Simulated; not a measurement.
Runs of the program on ZrS. Symmetry: Fm-3m, No. 225, cubic system. Conventional cell: a = 5.250 Å, b = 5.250 Å, c = 5.250 Å, α = 90.00°, β = 90.00°, γ = 90.00°. Zr (site symmetry m-3m) has 6 S at 2.62 Å as nearest neighbours. S (site symmetry m-3m) is surrounded by 6 Zr at 2.62 Å.

```tsv
task	level	potentials or basis	cell	k mesh	cutoff (eV)	smearing	basis error allowed	mesh quality	gap on the mesh (eV)	pressure (GPa)
density of states	PBEsol	all-electron PAW datasets made for the crystal	as given	9 × 9 × 9	240	fermi-dirac 0.05 eV	-	not flagged	none	-6.4
elastic constants	PBEsol	all-electron LAPW, scalar-relativistic	as given	7 × 7 × 7	224	fermi-dirac 0.05 eV	0.001 eV/atom	coarse	none	-6.3
phonons	PBEsol	all-electron LAPW, scalar-relativistic	as given	9 × 9 × 9	224	fermi-dirac 0.05 eV	0.001 eV/atom	not flagged	none	-
single point	PBEsol	all-electron LAPW, scalar-relativistic	as given	5 × 5 × 5	212	fermi-dirac 0.03 eV	0.001 eV/atom	coarse	none	(a)
relaxation of the atoms	RPBE	all-electron LAPW, scalar-relativistic	atoms relaxed from: atoms moved at random, drawn with an rms of 0.1 Å	9 × 9 × 9	-	fermi-dirac 0.1 eV	0.001 eV/atom	not flagged	-	1.0
```

Alike in all rows: no spin polarisation.

Fill in the values left out.

(a) -6.9.

Caveats: some runs use coarse meshes; the k mesh is thin for a metal, which can move the energy by tens of meV per atom (some runs); a metal's response needs a denser mesh (some runs); the program warned that the printed levels may be off, so bands, gaps and densities of states are rough (some runs); the cell is more than 3 GPa from zero pressure, which shifts response properties (some runs); elastic constants of metals need much finer meshes, so these are rough (some runs).

A k mesh can miss the band edges, and the runs leave out spin-orbit coupling on Zr.

A gap of «none» marks a metal or a gap under the smearing width.

The runs don't all hold the same shells in valence.

Time and hardware: 5 timed runs behind this took 2.5 s to 3.7 min of wall time each (median 47 s), on one thread of Arm Neoverse V2. Among them: PBEsol single point (2 atoms), 2.5 s; PBEsol elastic-constant run (2 atoms), 47 s; PBEsol phonon run, 48 s; RPBE relaxation (2 atoms), 3.7 min. Launch command: `dft run input.yaml --threads 1 --pin off --max-ram 3072MiB --backend cpu --events-out ev --progress --plain --runs-dir out`. The times give a sense of scale, and aren't a controlled comparison. The hosts were shared, so the times are rough. The program was a development build.
